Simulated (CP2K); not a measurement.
Crystal: SnSeS.

```
Sn Se S
1.0
     3.76020    0.00000    0.00000
    -1.88010    3.25643    0.00000
     0.00000    0.00000    6.36403
Sn Se S
1 1 1
Direct
  0.33333 0.66667 0.00765
  0.00000 0.00000 0.75771
  0.66667 0.33333 0.23464
```

The cell comes from a database or a generator and needn't be the stable form of this composition.

Program: CP2K 2026.2. Alike in all runs: no spin polarisation; cell as given; k mesh 8 × 8 × 4.

Problem. Order these runs on this cell by their band gap on the k mesh, lowest first.
A. level TASK; potentials or basis POTENTIAL_UZH Sn GTH-SCAN-q4, Se GTH-SCAN-q6, S GTH-SCAN-q6; TZVP-MOLOPT-SCAN-GTH basis; smearing fermi-dirac 0.0259 eV; EPS_DEFAULT 1.0E-10; NGRIDS 5; points a segment of the path (NPOINTS) 10; bands added on the path 4; CUTOFF of the grids 675 Ry
B. level r2SCAN; potentials or basis POTENTIAL_UZH Sn GTH-SCAN-q4, Se GTH-SCAN-q6, S GTH-SCAN-q6; TZVP-MOLOPT-SCAN-GTH basis; smearing fermi-dirac 0.0259 eV; EPS_DEFAULT 1.0E-9; NGRIDS 4; points a segment of the path (NPOINTS) 10; bands added on the path 6; CUTOFF of the grids 675 Ry
C. level PBEsol; potentials or basis POTENTIAL_UZH Sn GTH-PBE-q4, Se GTH-PBE-q6, S GTH-PBE-q6; TZVP-MOLOPT-PBE-GTH basis; smearing fermi-dirac 0.05 eV; EPS_DEFAULT 1.0E-10; NGRIDS 4; CUTOFF of the grids 450 Ry

Solution. C (0.94 eV), B (1.33 eV), A (1.67 eV).

Caveats: spin-orbit coupling is left out, which moves the levels of the heavy elements; the basis of atomic orbitals isn't converged, which shifts pressures, moduli and gaps.

A k mesh can miss the band edges.

Runs at the PBE level aren't shown here.

Wall-clock times with 3 atoms in the input: PBEsol single point, 13 s; r2SCAN band structure, 29 s; TASK band structure, 39 s. They ran on one thread of AMD EPYC 9R45 (Zen 5). Launch command of the longest: `OMP_NUM_THREADS=1 cp2k.psmp -i snses_bands.inp -o snses_bands.out`. This isn't a like-for-like benchmark. The hosts were shared with other jobs, which can slow a run.
